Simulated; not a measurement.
**An input for TiSi**

The cell (8 atoms) is TiSi in the coordinates of a database entry, unrelaxed (space group Pmm2). Forces or pressure are large there, so the entry is far from the computed equilibrium and may be faulty or of a sample under other conditions. Source: COD entry 1539473; it may be a high-temperature, high-pressure or metastable form.

Computed with a development build ahead of 0.2.0, DFT, PBE, PAW, plane waves, scalar-relativistic.

```yaml
crystal:
  lattice:
    - [3.618, 0.0, 0.0]
    - [0.0, 6.492, 0.0]
    - [0.0, 0.0, 4.973]
  atoms:
    - { symbol: Ti, position: [0.0, 0.5, 0.0] }
    - { symbol: Ti, position: [0.5, 0.5, 0.5] }
    - { symbol: Si, position: [0.0, 0.766, 0.625] }
    - { symbol: Si, position: [0.0, 0.234, 0.625] }
    - { symbol: Si, position: [0.5, 0.288, 0.078] }
    - { symbol: Si, position: [0.5, 0.712, 0.078] }
    - { symbol: Ti, position: [0.5, 0.0, 0.5] }
    - { symbol: Ti, position: [0.0, 0.0, 0.0] }
hamiltonian:
  xc: pbe
  pseudopotentials: { kind: paw }
basis:
  ecutwfc: 420
kpoints:
  mp_grid: { grid: [7, 4, 5] }
scf:
  occupations: { method: fermi_dirac, width: 0.1 }
  lower_state_search: "off"
  algorithm: density_mixing
  max_iter: 60
  mixing: { algorithm: anderson, ndim: 8, beta: 1.5 }
output:
  forces: true
  stress: true
```

Launched as:
```sh
dft run input.yaml --threads 2 --pin off --max-ram 5120MiB --backend cpu --events-out ev --progress --plain --runs-dir out
```

Machine: 2 threads of Arm Neoverse V2, on a shared host.

Problem. Does the program run this input?

Solution. No, it refuses it: invalid value for `scf.mixing.beta`: must be finite and in (0, 1]; got 1.5

Problem. What has to change?

Solution. The setting at fault is “Anderson, β 1.5, history 8”: with the default settings (MSR1 mixing, preconditioner Kerker) the same cell converges in 7 iterations, with no gap on the k-mesh. Changes that cure it: β lowered to 0.375 (10 iterations).
